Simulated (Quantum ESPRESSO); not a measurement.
The system is InCo3N.

```xyz
5
Lattice="3.8271 0.0000 0.0000 0.0000 3.8271 0.0000 0.0000 0.0000 3.8271" Properties=species:S:1:pos:R:3 pbc="T T T"
In    0.0000    0.0000    0.0000
Co    0.0000    1.9136    1.9136
Co    1.9136    0.0000    1.9136
Co    1.9136    1.9136    0.0000
N     1.9136    1.9136    1.9136
```

The cell comes from a database or a generator and needn't be the stable form of this composition.

```yaml
Program: Quantum ESPRESSO 7.5
Task: single point
Functional: PBE
Potentials_or_basis: SSSP 1.3 efficiency PBE
Cutoff: 816 eV
Density_cutoff: 6531 eV
k_mesh: 7 × 7 × 7
Occupations: fermi-dirac, width 0.05 eV
Spin: collinear spin, ferromagnetic start
Starting_moments: "[0.0, 2.0, 2.0, 2.0, 0.0] μB"
```

On this cell: pressure 3.1 GPa; largest force zero by symmetry; net moment 2.78 μB per cell; site moments In -0.04; Co +0.91; N +0.09 μB; band gap on the k mesh none (metal or under the smearing width).

The same run follows on a disturbed copy (atoms moved at random, drawn with an rms of 0.05 Å):

```xyz
5
Lattice="3.8271 0.0000 0.0000 0.0000 3.8271 0.0000 0.0000 0.0000 3.8271" Properties=species:S:1:pos:R:3 pbc="T T T"
In   -0.0111    0.0123   -0.0469
Co    0.0025    1.9126    1.8873
Co    1.9389   -0.0360    1.9574
Co    1.8592    1.8865   -0.0325
N     1.8858    1.9493    1.9326
```

Q: What does the disturbed cell give?

A: The energy (extrapolated to zero smearing) moves by +16.8 meV/atom; pressure 4.1 GPa; largest force 0.964 eV/Å; net moment 2.75 μB per cell; site moments In -0.04; Co +0.89, +0.88; N +0.08 μB; band gap on the k mesh none (metal or under the smearing width).

Forces in eV/Å, atoms in the order of the input:
```
In  -0.047 -0.171  0.538
Co  -0.336  0.000 -0.082
Co  -0.219  0.734 -0.547
Co   0.308  0.170  0.644
N    0.294 -0.733 -0.552
```

Stress tensor (GPa, compression positive):
```
 3.83  0.19  0.26
 0.19  4.51 -0.04
 0.26 -0.04  3.98
```

Of two timed runs behind this (PBE single point; inputs of 5 atoms), the shorter took 96 s of wall time and the longer 13 min, on 2 MPI ranks of Arm Neoverse V1. Launch command of the longer: `OMP_NUM_THREADS=1 mpirun -n 2 pw.x -nk 2 -in pw.in > pw.out`. The hosts were shared with other jobs, which can slow a run.
